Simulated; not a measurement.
Method: DFT PBE, scalar-relativistic, plane waves, PAW.

Levels along Γ–M–K–Γ–A–L–H–A | L–M | H–K, in eV from the Fermi level, sorted by energy at each point. Points in fractions of the primitive reciprocal vectors: Γ (0.000 0.000 0.000), M (0.500 0.000 0.000), K (0.333 0.333 0.000), A (0.000 0.000 0.500), L (0.500 0.000 0.500), H (0.333 0.333 0.500).
| point | k (1/Å, with 2π) | band 38 | band 39 | band 40 | band 41 | band 42 | band 43 | band 44 |
| --- | --- | --- | --- | --- | --- | --- | --- | --- |
| Γ | 0.000 | -2.34 | -1.98 | -1.98 | -1.20 | -1.20 | 1.15 | 1.32 |
| - | 0.177 | -2.39 | -2.26 | -1.99 | -1.52 | -1.23 | 1.44 | 1.61 |
| - | 0.355 | -2.54 | -2.46 | -2.15 | -1.94 | -1.31 | 1.86 | 2.06 |
| - | 0.533 | -2.67 | -2.27 | -2.04 | -1.65 | -1.41 | 1.61 | 1.81 |
| - | 0.710 | -2.33 | -1.71 | -1.69 | -1.21 | -1.15 | 1.25 | 1.37 |
| - | 0.888 | -1.77 | -1.75 | -0.97 | -0.58 | -0.57 | 0.98 | 0.99 |
| - | 1.065 | -1.42 | -1.27 | -0.32 | -0.07 | -0.04 | 0.68 | 0.90 |
| M | 1.243 | -1.07 | -0.88 | -0.04 | 0.14 | 0.17 | 0.55 | 1.03 |
| - | 1.345 | -1.12 | -1.11 | 0.03 | 0.19 | 0.46 | 0.58 | 1.03 |
| - | 1.448 | -1.52 | -1.19 | 0.20 | 0.28 | 0.67 | 0.89 | 1.12 |
| - | 1.550 | -1.87 | -1.27 | 0.36 | 0.46 | 0.76 | 0.88 | 1.17 |
| - | 1.653 | -2.13 | -1.33 | 0.42 | 0.76 | 0.78 | 0.78 | 0.94 |
| - | 1.755 | -2.29 | -1.33 | 0.44 | 0.67 | 0.71 | 0.74 | 0.94 |
| - | 1.858 | -2.37 | -1.30 | 0.44 | 0.55 | 0.63 | 0.63 | 0.76 |
| K | 1.960 | -2.38 | -1.27 | 0.46 | 0.46 | 0.60 | 0.63 | 0.63 |
| - | 2.165 | -2.43 | -1.40 | 0.54 | 0.56 | 0.69 | 0.82 | 1.06 |
| - | 2.370 | -2.35 | -1.61 | -0.03 | 0.31 | 0.84 | 1.15 | 1.19 |
| - | 2.575 | -2.00 | -1.90 | -1.10 | -0.46 | -0.33 | 1.06 | 1.30 |
| - | 2.780 | -2.42 | -2.07 | -1.75 | -1.40 | -1.35 | 1.40 | 1.66 |
| - | 2.985 | -2.42 | -2.32 | -2.30 | -1.89 | -1.38 | 1.97 | 2.01 |
| - | 3.190 | -2.39 | -2.33 | -2.00 | -1.60 | -1.25 | 1.52 | 1.69 |
| Γ | 3.395 | -2.34 | -1.98 | -1.98 | -1.20 | -1.20 | 1.15 | 1.32 |
| - | 3.430 | -2.36 | -1.96 | -1.96 | -1.21 | -1.21 | 1.15 | 1.32 |
| - | 3.466 | -2.40 | -1.91 | -1.91 | -1.23 | -1.23 | 1.16 | 1.31 |
| - | 3.501 | -2.46 | -1.84 | -1.84 | -1.27 | -1.27 | 1.16 | 1.30 |
| - | 3.535 | -2.52 | -1.76 | -1.76 | -1.32 | -1.32 | 1.18 | 1.28 |
| - | 3.571 | -2.58 | -1.68 | -1.68 | -1.38 | -1.38 | 1.19 | 1.27 |
| - | 3.606 | -2.64 | -1.60 | -1.60 | -1.45 | -1.45 | 1.21 | 1.25 |
| A | 3.641 | -2.71 | -1.52 | -1.52 | -1.52 | -1.52 | 1.23 | 1.23 |
| - | 3.818 | -2.68 | -1.80 | -1.80 | -1.56 | -1.56 | 1.51 | 1.51 |
| - | 3.996 | -2.50 | -2.26 | -2.26 | -1.63 | -1.63 | 1.82 | 1.82 |
| - | 4.173 | -2.57 | -2.13 | -2.13 | -1.58 | -1.58 | 1.59 | 1.59 |
| - | 4.351 | -2.79 | -1.69 | -1.69 | -1.18 | -1.18 | 1.33 | 1.33 |
| - | 4.528 | -2.32 | -1.11 | -1.11 | -0.58 | -0.58 | 1.18 | 1.18 |
| - | 4.706 | -1.48 | -0.54 | -0.54 | -0.06 | -0.06 | 1.16 | 1.16 |
| L | 4.883 | -1.02 | -0.27 | -0.27 | 0.16 | 0.16 | 1.02 | 1.02 |
| - | 4.986 | -1.20 | -0.28 | -0.28 | 0.37 | 0.37 | 0.93 | 0.93 |
| - | 5.088 | -1.53 | -0.32 | -0.32 | 0.75 | 0.75 | 0.81 | 0.81 |
| - | 5.191 | -1.85 | -0.39 | -0.39 | 0.62 | 0.62 | 1.23 | 1.23 |
| - | 5.293 | -2.10 | -0.48 | -0.48 | 0.50 | 0.50 | 1.16 | 1.16 |
| - | 5.396 | -2.27 | -0.55 | -0.55 | 0.41 | 0.41 | 0.95 | 0.95 |
| - | 5.498 | -2.38 | -0.57 | -0.57 | 0.35 | 0.35 | 0.76 | 0.76 |
| H | 5.601 | -2.43 | -0.57 | -0.57 | 0.33 | 0.33 | 0.67 | 0.67 |
| - | 5.806 | -2.45 | -0.63 | -0.63 | 0.44 | 0.44 | 1.03 | 1.03 |
| - | 6.011 | -2.53 | -0.83 | -0.83 | 0.76 | 0.76 | 0.84 | 0.84 |
| - | 6.216 | -2.46 | -1.34 | -1.34 | -0.37 | -0.37 | 1.16 | 1.16 |
| - | 6.421 | -2.54 | -1.88 | -1.88 | -1.35 | -1.35 | 1.56 | 1.56 |
| - | 6.626 | -2.51 | -2.27 | -2.27 | -1.64 | -1.64 | 1.85 | 1.85 |
| - | 6.831 | -2.67 | -1.88 | -1.88 | -1.57 | -1.57 | 1.58 | 1.58 |
| A | 7.036 | -2.71 | -1.52 | -1.52 | -1.52 | -1.52 | 1.23 | 1.23 |
| L | 7.036 | -1.02 | -0.27 | -0.27 | 0.16 | 0.16 | 1.02 | 1.02 |
| - | 7.071 | -0.96 | -0.36 | -0.19 | 0.16 | 0.16 | 0.88 | 1.16 |
| - | 7.106 | -0.92 | -0.48 | -0.14 | 0.15 | 0.17 | 0.77 | 1.12 |
| - | 7.141 | -0.90 | -0.62 | -0.10 | 0.15 | 0.17 | 0.68 | 1.09 |
| - | 7.176 | -0.89 | -0.77 | -0.07 | 0.15 | 0.17 | 0.62 | 1.06 |
| - | 7.211 | -0.91 | -0.88 | -0.05 | 0.14 | 0.17 | 0.58 | 1.04 |
| - | 7.246 | -1.03 | -0.88 | -0.04 | 0.14 | 0.17 | 0.55 | 1.04 |
| M | 7.281 | -1.07 | -0.88 | -0.04 | 0.14 | 0.17 | 0.55 | 1.03 |
| H | 7.281 | -2.43 | -0.57 | -0.57 | 0.33 | 0.33 | 0.67 | 0.67 |
| - | 7.316 | -2.42 | -0.74 | -0.39 | 0.34 | 0.34 | 0.67 | 0.67 |
| - | 7.351 | -2.41 | -0.90 | -0.20 | 0.35 | 0.35 | 0.66 | 0.66 |
| - | 7.386 | -2.40 | -1.03 | 0.01 | 0.38 | 0.38 | 0.66 | 0.66 |
| - | 7.421 | -2.39 | -1.13 | 0.20 | 0.41 | 0.41 | 0.65 | 0.65 |
| - | 7.456 | -2.39 | -1.21 | 0.39 | 0.43 | 0.43 | 0.64 | 0.64 |
| - | 7.491 | -2.38 | -1.26 | 0.46 | 0.46 | 0.54 | 0.63 | 0.63 |
| K | 7.526 | -2.38 | -1.27 | 0.46 | 0.46 | 0.60 | 0.63 | 0.63 |

The cell has space group P6_3/mmc, 10 atoms and 82 electrons in the valence of the PAW potentials, and holds 2 elements, among them Ru; it is relaxed at this level.

Cutoff 420 eV, k mesh 12×12×4. No spin polarisation.

Problem. Which material gives these bands?

Solution. B$_{3}$Ru$_{2}$, conventional cell a = 2.919 Å, b = 2.919 Å, c = 12.816 Å, α = 90.00°, β = 90.00°, γ = 120.00°. Other compounds weren't ruled out.

It was relaxed from a cell as deposited in COD.

Wall time of the runs with 10 atoms in the input, where recorded: PBE cell relaxation, 31 s; PBE single point, 1.7 min. They ran on one thread of Intel Xeon 6975P-C (Granite Rapids). Launch command: `dft run input.yaml --threads 1 --pin off --max-ram 2560MiB --backend cpu --events-out ev --progress --plain --runs-dir out`. This isn't a like-for-like benchmark. The hosts were shared, and the program was a development build.
